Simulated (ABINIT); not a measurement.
Crystal: MoPt.

```
CELL_PARAMETERS angstrom
2.82147 0.00000 0.00000
-1.41074 2.44347 0.00000
0.00000 0.00000 4.52709
ATOMIC_POSITIONS crystal
Pt 0.33333 0.66667 0.50000
Mo 0.66667 0.33333 0.00000
```

The cell comes from a database or a generator and needn't be the stable form of this composition.

- Program: ABINIT 10.8.3 (patched build)
- Task: relaxation of cell and atoms
- Functional: LDA
- Potentials or basis: JTH PAW LDA v2.0
- Cutoff: 435 eV
- k mesh: 8 × 8 × 4
- Occupations: fermi-dirac, width 0.05 eV
- Spin: no spin polarisation

At the start: pressure -15.2 GPa; volume 15.61 Å³/atom.

Where does the relaxation end?

Over 7 steps the energy falls by 46.8 meV/atom and the volume is 14.74 Å³/atom (-5.5 %); space group P-6m2 (No. 187, to 0.05 Å).

The path:
| step | energy change (eV) | largest force (eV/Å) | pressure (GPa) | volume (Å³) |
| --- | --- | --- | --- | --- |
| 1 | 0.0000 | 0.0000 | -15.17 | 31.21 |
| 2 | -0.0858 | 0.0000 | -2.91 | 29.78 |
| 3 | -0.0914 | 0.0000 | 0.58 | 29.43 |
| 4 | -0.0929 | 0.0000 | 0.70 | 29.42 |
| 5 | -0.0936 | 0.0000 | 0.14 | 29.47 |
| 6 | -0.0936 | 0.0000 | 0.01 | 29.48 |
| 7 | -0.0936 | 0.0000 | 0.00 | 29.48 |

Final structure:
```yaml
crystal:
  lattice:
    - [2.74928, 0.00000, 0.00000]
    - [-1.37464, 2.38094, 0.00000]
    - [0.00000, 0.00000, 4.50379]
  atoms:
    - { symbol: Pt, position: [0.33333, 0.66667, 0.50000] }
    - { symbol: Mo, position: [0.66667, 0.33333, 0.00000] }
```

The LDA cell relaxation behind this (2 atoms in its input) needed 34 s of wall time on 4 MPI ranks of Arm Neoverse V1. Launch command: `mpirun --bind-to none -np 4 abinit run.abi > log 2>&1`. The host was shared with other jobs, which can slow a run.
